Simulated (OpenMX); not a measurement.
# Ni (Fm-3m) in OpenMX: a series of runs

The runs below take Ni through single point, with PBE.

Everything below comes from runs of OpenMX 3.8.5. Logs are shortened: lines on timing, memory, paths and dates and some standing lists are left out, and cuts for length are marked.

## Step 1: The structure

The structure is cubic, space group Fm-3m (No. 225). Conventional cell: a = 3.428 Å, b = 3.428 Å, c = 3.428 Å, α = 90.00°, β = 90.00°, γ = 90.00°. Around Ni (site symmetry m-3m) lie 12 Ni at 2.42 Å.

## Step 2: Single point, PBE, collinear spin, ferromagnetic start

Input file Ni.dat:

```
System.CurrrentDirectory             ./
System.Name                          Ni
DATA.PATH                            ./DFT_DATA13
level.of.stdout                      1
level.of.fileout                     0
Species.Number                       1
<Definition.of.Atomic.Species
  Ni  Ni6.0H-s3p2d2          Ni_PBE13H
Definition.of.Atomic.Species>

Atoms.Number                         1
Atoms.SpeciesAndCoordinates.Unit     FRAC
<Atoms.SpeciesAndCoordinates
    1  Ni    0.0000000000    0.0000000000    0.0000000000   9.500  8.500
Atoms.SpeciesAndCoordinates>

Atoms.UnitVectors.Unit               Ang
<Atoms.UnitVectors
     0.0000000000    1.7140893390    1.7140893390
     1.7140893390    0.0000000000    1.7140893390
     1.7140893390    1.7140893390    0.0000000000
Atoms.UnitVectors>

scf.XcType                           GGA-PBE
scf.SpinPolarization                 on
scf.ElectronicTemperature            580.226
scf.energycutoff                     500.0
scf.maxIter                          160
scf.EigenvalueSolver                 band
scf.Kgrid                            9 9 9
scf.Mixing.Type                      rmm-diisk
scf.Init.Mixing.Weight               0.01
scf.Min.Mixing.Weight                0.001
scf.Max.Mixing.Weight                0.2
scf.Mixing.History                   40
scf.Mixing.StartPulay                15
scf.criterion                        1.0e-8
scf.stress.tensor                    on
MD.Type                              nomd
```

Potentials or basis: OpenMX 2013 PBE set, Ni6.0H-s3p2d2, grid cutoff 500 Ry.

Command:

```bash
$ openmx Ni.dat -nt 1 > Ni.std
```

Ni.out:

```text
Required cutoff energy (Ryd) for 3D-grids = 500.0000
      Used cutoff energy (Ryd) for 3D-grids = 514.3088, 514.3088, 514.3088
  Num. of grids of a-, b-, and c-axes = 27, 27, 27

  Num.Grid1.    27
  Num.Grid2.    27
  Num.Grid3.    27

  Cell_Volume =     67.971501601942 (Bohr^3)
  GridVol     =      0.003453310044 (Bohr^3)
  Cell vectors (bohr) of the grid cell (gtv)
    gtv_a =  0.000000000000,  0.119968858172,  0.119968858172
    gtv_b =  0.119968858172,  0.000000000000,  0.119968858172
    gtv_c =  0.119968858172,  0.119968858172,  0.000000000000
    |gtv_a| =  0.169661586290
    |gtv_b| =  0.169661586290
    |gtv_c| =  0.169661586290

***********************************************************

***********************************************************
                  SCF history at MD= 1
***********************************************************

   SCF=   1  NormRD=  1.000000000000  Uele= -27.272805052329
   SCF=   2  NormRD=  2.160006204650  Uele= -27.259995779120
   SCF=   3  NormRD=  2.155378194020  Uele= -27.257871955358
   SCF=   4  NormRD=  1.636934477200  Uele= -27.018577541233
   SCF=   5  NormRD=  1.320416134118  Uele= -26.899121708397
   SCF=   6  NormRD=  1.089687361304  Uele= -26.835312678748
   SCF=   7  NormRD=  0.907758987273  Uele= -26.800106187952
   SCF=   8  NormRD=  0.757905780094  Uele= -26.780214392042
   SCF=   9  NormRD=  0.631546136642  Uele= -26.768677453090
   SCF=  10  NormRD=  0.524305714780  Uele= -26.761802401919
   SCF=  11  NormRD=  0.433624244292  Uele= -26.757594011644
   SCF=  12  NormRD=  0.357498722806  Uele= -26.754948448876
   SCF=  13  NormRD=  0.294048912001  Uele= -26.753240096027
   SCF=  14  NormRD=  0.241469178752  Uele= -26.752106678951
   SCF=  15  NormRD=  0.136622261123  Uele= -26.751334375309
   SCF=  16  NormRD=  0.039584521402  Uele= -26.749372652161
   SCF=  17  NormRD=  0.020368042894  Uele= -26.749527948775
   SCF=  18  NormRD=  0.010592427048  Uele= -26.749086490263
   SCF=  19  NormRD=  0.008445808645  Uele= -26.749331559738
   SCF=  20  NormRD=  0.003973596372  Uele= -26.749193978742
   SCF=  21  NormRD=  0.001786171868  Uele= -26.749203888215
   SCF=  22  NormRD=  0.000754104432  Uele= -26.749209524509
   SCF=  23  NormRD=  0.000016362266  Uele= -26.749217025548
   SCF=  24  NormRD=  0.000010285908  Uele= -26.749216282409
   SCF=  25  NormRD=  0.000003616089  Uele= -26.749216422767
   SCF=  26  NormRD=  0.000000541426  Uele= -26.749216462045
   SCF=  27  NormRD=  0.000000120205  Uele= -26.749216457849

***********************************************************
        Total energy (Hartree) at MD = 1
***********************************************************

  Uele.        -26.749216457849

  Ukin.         84.460928074198
  UH0.       -1915.359804398250
  UH1.           0.002855156052
  Una.         -71.538821097466
  Unl.         -18.069347523492
  Uxc0.         -9.714192253702
  Uxc1.         -9.205033505716
  Ucore.      1771.697207091084
  Uhub.          0.000000000000
  Ucs.           0.000000000000
  Uzs.           0.000000000000
  Uzo.           0.000000000000
  Uef.           0.000000000000
  UvdW           0.000000000000
  Utot.       -167.726208457290

  Note:
[... 19 lines left out ...]
  (see also PRB 72, 045121(2005) for the energy contributions)

  Chemical potential (Hartree)      -0.233461209089

***********************************************************
           Eigenvalues (Hartree) of SCF KS-eq.
***********************************************************

   Chemical Potential (Hatree) =  -0.23346120908894
   Number of States            =  18.00000000000000
   Eigenvalues
              Up-spin           Down-spin

   kloop=0
   k1=  -0.44444 k2=  -0.44445 k3=  -0.44444

    1   -4.03415601628259  -4.01155048127857
    2   -2.58648552193035  -2.56352628729022
    3   -2.57767638023428  -2.55453632605163
    4   -2.57767633531566  -2.55453628846895
    5   -0.43578709961742  -0.42433781719529
    6   -0.32862847742983  -0.31050162475811
    7   -0.32862844659769  -0.31050157845305
    8   -0.25412866068622  -0.24952174762711
    9   -0.25315532268962  -0.23029214922848
   10   -0.25315515390335  -0.23029197542736
   11    0.07230900531946   0.08366244907204
   12    1.34195378424674   1.34667713869557
   13    1.34197056660604   1.34669393778649
   14    1.66967208153067   1.67581783332043
   15    1.66969099742389   1.67583680504681
   16    1.94744445594805   1.95480659828400
   [... 3 higher levels ...]

   kloop=1
   k1=  -0.44444 k2=  -0.44445 k3=  -0.33333

    1   -4.03401426234028  -4.01140805670252
    2   -2.58608496082675  -2.56310374458250
    3   -2.57857510531790  -2.55544931302950
    4   -2.57830757231362  -2.55517688798454
    5   -0.42959045470715  -0.41952626750385
    6   -0.33737872318959  -0.32308626604991
    7   -0.32149097945667  -0.30427816675599
    8   -0.31893669112735  -0.30029876368441
    9   -0.25100147303799  -0.22831265450196
   10   -0.21500889612222  -0.19834580579167
   11    0.18337154220436   0.19277489276087
   12    0.97571423215452   0.97496095588591
   13    1.02821882353456   1.03369114413740
   14    1.33151219318993   1.33981105207587
   15    1.86587779417120   1.87294533170033
   16    2.14855398371341   2.15721520462819
   [... 3 higher levels ...]

   [... 362 further k-points ...]

   kloop=364
   k1=   0.00000 k2=  -0.00000 k3=   0.00000

    1   -4.03666380086677  -4.01408625737785
    2   -2.57736717312400  -2.55415395439932
    3   -2.57716380753729  -2.55399678388271
    4   -2.57716376929734  -2.55399675337114
    5   -0.59509104518433  -0.59526050354274
    6   -0.32902368282330  -0.30677354324262
    7   -0.32818330230616  -0.30520521025971
    8   -0.32818324698743  -0.30520515684497
    9   -0.27829950443725  -0.26126748691972
   10   -0.27829946406444  -0.26126741191175
   11    1.52597546312738   1.53203655091807
   12    1.52597549022368   1.53203659563465
   13    1.53762980986727   1.54999399421037
   14    1.53762982998974   1.54999402120324
   15    1.53832409177559   1.55058478189907
   16    2.86495726579158   2.86381341811454
   [... 3 higher levels ...]

***********************************************************
                   Mulliken populations
***********************************************************

  Total spin moment (muB)   0.503588358

                    Up spin      Down spin     Sum           Diff
      1   Ni      9.251794179  8.748205821  18.000000000   0.503588358

 Sum of MulP: up   =     9.25179 down          =     8.74821
              total=    18.00000 ideal(neutral)=    18.00000

  Decomposed Mulliken populations

    1   Ni          Up spin      Down spin     Sum           Diff
            multiple
  s           0    1.000074645  1.000025371   2.000100015   0.000049274
   sum over m      1.000074645  1.000025371   2.000100015   0.000049274
  s           1    0.431907468  0.449252005   0.881159473  -0.017344537
   sum over m      0.431907468  0.449252005   0.881159473  -0.017344537
  s           2    0.007242106  0.009652445   0.016894551  -0.002410339
   sum over m      0.007242106  0.009652445   0.016894551  -0.002410339
   sum over m+mul  1.439224219  1.458929820   2.898154039  -0.019705601
  px          0    0.999228634  0.999344207   1.998572841  -0.000115574
  py          0    0.999228633  0.999344207   1.998572840  -0.000115574
  pz          0    0.999228635  0.999344208   1.998572843  -0.000115574
   sum over m      2.997685901  2.998032623   5.995718524  -0.000346722
  px          1    0.045200862  0.050826507   0.096027369  -0.005625645
  py          1    0.045200738  0.050826363   0.096027101  -0.005625624
  pz          1    0.045200778  0.050826394   0.096027172  -0.005625616
   sum over m      0.135602378  0.152479264   0.288081642  -0.016876885
   sum over m+mul  3.133288279  3.150511886   6.283800166  -0.017223607
  d3z^2-r^2   0    0.945231524  0.889263837   1.834495360   0.055967687
  dx^2-y^2    0    0.945231671  0.889264147   1.834495819   0.055967524
  dxy         0    0.931542908  0.784162635   1.715705543   0.147380273
  dxz         0    0.931543450  0.784162947   1.715706397   0.147380504
  dyz         0    0.931543287  0.784163775   1.715707061   0.147379512
   sum over m      4.685092840  4.131017341   8.816110181   0.554075500
  d3z^2-r^2   1   -0.002229820 -0.000414114  -0.002643934  -0.001815706
  dx^2-y^2    1   -0.002229811 -0.000414108  -0.002643919  -0.001815703
  dxy         1   -0.000450516  0.002858323   0.002407807  -0.003308839
  dxz         1   -0.000450525  0.002858324   0.002407799  -0.003308849
  dyz         1   -0.000450488  0.002858348   0.002407861  -0.003308836
   sum over m     -0.005811160  0.007746774   0.001935614  -0.013557934
   sum over m+mul  4.679281680  4.138764114   8.818045795   0.540517566

***********************************************************
       xyz-coordinates (Ang) and forces (Hartree/Bohr)
***********************************************************

<coordinates.forces
  1
    1    Ni     0.00000   0.00000   0.00000  -0.000000000001 -0.000000000000 -0.000000000000
coordinates.forces>

***********************************************************
       Fractional coordinates of the final structure
***********************************************************

     1     Ni     0.00000000000000   0.00000000000000   0.00000000000000
```

Wall time 82 s (1 thread of Arm Neoverse V2, shared host); peak memory 0.44 GiB.

What came out:

| Quantity | Value |
| --- | --- |
| Free energy | -4564.0743 eV |
| Pressure | 29.1 GPa |
| Band gap on the k mesh | none (metal or under the smearing width) |
| Net moment | 0.50 μB per cell |
| Site moments | Ni +0.50 μB |

Caveat: the basis of atomic orbitals isn't converged, which shifts pressures, moduli and gaps.

## Step 3: Single point, PBE, collinear spin, ferromagnetic start

This run uses another cell than the first one, of 10.49 Å³/atom, 1.042 times its volume.

Ni.dat, as its differences from that of step 2:

```diff
@@ -18,5 +18,5 @@
 <Atoms.UnitVectors
-     0.0000000000    1.7140893390    1.7140893390
-     1.7140893390    0.0000000000    1.7140893390
-     1.7140893390    1.7140893390    0.0000000000
+     0.0000000000    1.7375729330    1.7375729330
+     1.7375729330    0.0000000000    1.7375729330
+     1.7375729330    1.7375729330    0.0000000000
 Atoms.UnitVectors>
```

Potentials or basis: OpenMX 2013 PBE set, Ni6.0H-s3p2d2, grid cutoff 500 Ry.

Command:

```bash
$ openmx Ni.dat -nt 1 > Ni.std
```

Ni.out:

```text
Required cutoff energy (Ryd) for 3D-grids = 500.0000
      Used cutoff energy (Ryd) for 3D-grids = 500.5008, 500.5008, 500.5008
  Num. of grids of a-, b-, and c-axes = 27, 27, 27

  Num.Grid1.    27
  Num.Grid2.    27
  Num.Grid3.    27

  Cell_Volume =     70.803647496789 (Bohr^3)
  GridVol     =      0.003597197963 (Bohr^3)
  Cell vectors (bohr) of the grid cell (gtv)
    gtv_a =  0.000000000000,  0.121612471427,  0.121612471427
    gtv_b =  0.121612471427,  0.000000000000,  0.121612471427
    gtv_c =  0.121612471427,  0.121612471427,  0.000000000000
    |gtv_a| =  0.171986006446
    |gtv_b| =  0.171986006446
    |gtv_c| =  0.171986006446

***********************************************************

***********************************************************
                  SCF history at MD= 1
***********************************************************

   SCF=   1  NormRD=  1.000000000000  Uele= -27.192971773853
   SCF=   2  NormRD=  2.108660570671  Uele= -27.179668357434
   SCF=   3  NormRD=  2.103738530233  Uele= -27.177377969671
   SCF=   4  NormRD=  1.596320645841  Uele= -26.929338049424
   SCF=   5  NormRD=  1.273357995059  Uele= -26.803886833414
   SCF=   6  NormRD=  1.050288778594  Uele= -26.741994322064
   SCF=   7  NormRD=  0.876220260914  Uele= -26.708759917963
   SCF=   8  NormRD=  0.734426205311  Uele= -26.690226442815
   SCF=   9  NormRD=  0.615914264226  Uele= -26.679508825243
   SCF=  10  NormRD=  0.515477145846  Uele= -26.673065703930
[... 7 lines left out ...]
   SCF=  18  NormRD=  0.010508536206  Uele= -26.659987993334
   SCF=  19  NormRD=  0.008547152832  Uele= -26.660312671119
   SCF=  20  NormRD=  0.003795884606  Uele= -26.660212391897
   SCF=  21  NormRD=  0.002425252716  Uele= -26.660224457113
   SCF=  22  NormRD=  0.000889349974  Uele= -26.660229493532
   SCF=  23  NormRD=  0.000041318350  Uele= -26.660238412698
   SCF=  24  NormRD=  0.000014668438  Uele= -26.660237898713
   SCF=  25  NormRD=  0.000005183380  Uele= -26.660237860054
   SCF=  26  NormRD=  0.000000127338  Uele= -26.660237895828
   SCF=  27  NormRD=  0.000000080872  Uele= -26.660237896429

***********************************************************
        Total energy (Hartree) at MD = 1
***********************************************************

  Uele.        -26.660237896429

  Ukin.         84.401554997723
  UH0.       -1891.490047779368
[... 86 lines left out ...]
   16    2.15701811130084   2.16541994818192
   [... 3 higher levels ...]

   [... 362 further k-points ...]

   kloop=364
   k1=   0.00000 k2=  -0.00000 k3=   0.00000

    1   -4.03298627631179  -4.01037636754265
    2   -2.57443131930768  -2.55118853751835
    3   -2.57420963266196  -2.55102069049896
    4   -2.57420959729668  -2.55102066135292
    5   -0.58158049012766  -0.58187587173771
    6   -0.32330963273669  -0.30114419785278
[... 8 lines left out ...]
   15    1.54564649450340   1.55191342298489
   16    2.17823254632090   2.17654858191435
   [... 3 higher levels ...]

***********************************************************
                   Mulliken populations
***********************************************************

  Total spin moment (muB)   0.504638300

                    Up spin      Down spin     Sum           Diff
      1   Ni      9.252319150  8.747680850  18.000000000   0.504638300

 Sum of MulP: up   =     9.25232 down          =     8.74768
              total=    18.00000 ideal(neutral)=    18.00000

  Decomposed Mulliken populations

    1   Ni          Up spin      Down spin     Sum           Diff
            multiple
  s           0    0.999997221  0.999982858   1.999980079   0.000014364
   sum over m      0.999997221  0.999982858   1.999980079   0.000014364
  s           1    0.427452390  0.445385491   0.872837880  -0.017933101
   sum over m      0.427452390  0.445385491   0.872837880  -0.017933101
  s           2    0.006061088  0.008455322   0.014516410  -0.002394233
   sum over m      0.006061088  0.008455322   0.014516410  -0.002394233
   sum over m+mul  1.433510699  1.453823670   2.887334369  -0.020312971
  px          0    0.999178654  0.999300197   1.998478852  -0.000121543
  py          0    0.999178654  0.999300197   1.998478851  -0.000121543
  pz          0    0.999178653  0.999300196   1.998478849  -0.000121543
   sum over m      2.997535961  2.997900590   5.995436552  -0.000364629
  px          1    0.046211168  0.052095903   0.098307070  -0.005884735
  py          1    0.046211045  0.052095759   0.098306804  -0.005884714
  pz          1    0.046211085  0.052095791   0.098306876  -0.005884706
   sum over m      0.138633298  0.156287453   0.294920750  -0.017654155
   sum over m+mul  3.136169259  3.154188043   6.290357302  -0.018018784
  d3z^2-r^2   0    0.946165343  0.889800243   1.835965586   0.056365100
  dx^2-y^2    0    0.946165445  0.889800571   1.835966016   0.056364874
  dxy         0    0.932551061  0.784598296   1.717149357   0.147952765
  dxz         0    0.932551566  0.784598548   1.717150114   0.147953018
  dyz         0    0.932551388  0.784599432   1.717150820   0.147951956
   sum over m      4.689984803  4.133397090   8.823381893   0.556587714
  d3z^2-r^2   1   -0.002331815 -0.000560591  -0.002892407  -0.001771224
  dx^2-y^2    1   -0.002331809 -0.000560589  -0.002892398  -0.001771220
  dxy         1   -0.000894003  0.002464400   0.001570397  -0.003358403
  dxz         1   -0.000894010  0.002464403   0.001570393  -0.003358413
  dyz         1   -0.000893974  0.002464424   0.001570450  -0.003358398
   sum over m     -0.007345611  0.006272047  -0.001073564  -0.013617659
   sum over m+mul  4.682639192  4.139669137   8.822308329   0.542970055

***********************************************************
       xyz-coordinates (Ang) and forces (Hartree/Bohr)
***********************************************************

<coordinates.forces
  1
    1    Ni     0.00000   0.00000   0.00000   0.000000000000 -0.000000000000  0.000000000000
coordinates.forces>

***********************************************************
       Fractional coordinates of the final structure
***********************************************************

     1     Ni     0.00000000000000   0.00000000000000   0.00000000000000
```

Wall time 79 s (1 thread of Arm Neoverse V2, shared host); peak memory 0.43 GiB.

Results:

```
Free energy            : -4564.1334 eV
Pressure               : 16.5 GPa
Band gap on the k mesh : none (metal or under the smearing width)
Net moment             : 0.50 μB per cell
Site moments           : Ni +0.50 μB
```

Caveat: the basis of atomic orbitals isn't converged, which shifts pressures, moduli and gaps.

## Step 4: Single point, PBE, collinear spin, ferromagnetic start

This run uses another cell than the first one, of 10.91 Å³/atom, 1.083 times its volume.

Ni.dat, as its differences from that of step 3:

```diff
@@ -18,5 +18,5 @@
 <Atoms.UnitVectors
-     0.0000000000    1.7375729330    1.7375729330
-     1.7375729330    0.0000000000    1.7375729330
-     1.7375729330    1.7375729330    0.0000000000
+     0.0000000000    1.7604383569    1.7604383569
+     1.7604383569    0.0000000000    1.7604383569
+     1.7604383569    1.7604383569    0.0000000000
 Atoms.UnitVectors>
```

Command:

```bash
$ openmx Ni.dat -nt 1 > Ni.std
```

Run time: 78 s. Hardware: 1 thread of Arm Neoverse V2, shared host; peak memory 0.42 GiB.

It converged, with:

```yaml
Free_energy: -4564.1627 eV
Pressure: 6.2 GPa
Band_gap_on_the_k_mesh: none (metal or under the smearing width)
Net_moment: 0.51 μB per cell
Site_moments: Ni +0.51 μB
```

Levels at points of the mesh, in eV from the Fermi level:
Spin up:
```
           k point  band 5  band 6  band 7  band 8  band 9  band 10  band 11  band 12  band 13  band 14
(0.00, 0.00, 0.00)   -9.19   -2.37   -2.35   -2.35   -1.14    -1.14    47.06    47.06    47.08    49.76
```
Spin down:
```tsv
k point	band 5	band 6	band 7	band 8	band 9	band 10	band 11	band 12	band 13
(0.00, 0.00, 0.00)	-9.20	-1.77	-1.72	-1.72	-0.67	-0.67	47.40	47.40	47.42
```

Caveat: the basis of atomic orbitals isn't converged, which shifts pressures, moduli and gaps.

## Step 5: The runs side by side

| cell | gap on the mesh (eV) | pressure (GPa) | moment (μB) |
| --- | --- | --- | --- |
| Fm-3m, 10.07 Å³/atom | none | 29.1 | 0.50 |
| Fm-3m, 10.49 Å³/atom | none | 16.5 | 0.50 |
| Fm-3m, 10.91 Å³/atom | none | 6.2 | 0.51 |

Alike in all rows: task single point; level PBE; potentials or basis OpenMX 2013 PBE set, Ni6.0H-s3p2d2, grid cutoff 500 Ry; spin collinear, ferromagnetic start; k mesh 9 × 9 × 9; smearing fermi-dirac 0.05 eV.

Caveats: the basis of atomic orbitals isn't converged, which shifts pressures, moduli and gaps.

Total energies depend on the potentials used, so only differences within one code and one set of settings carry meaning.
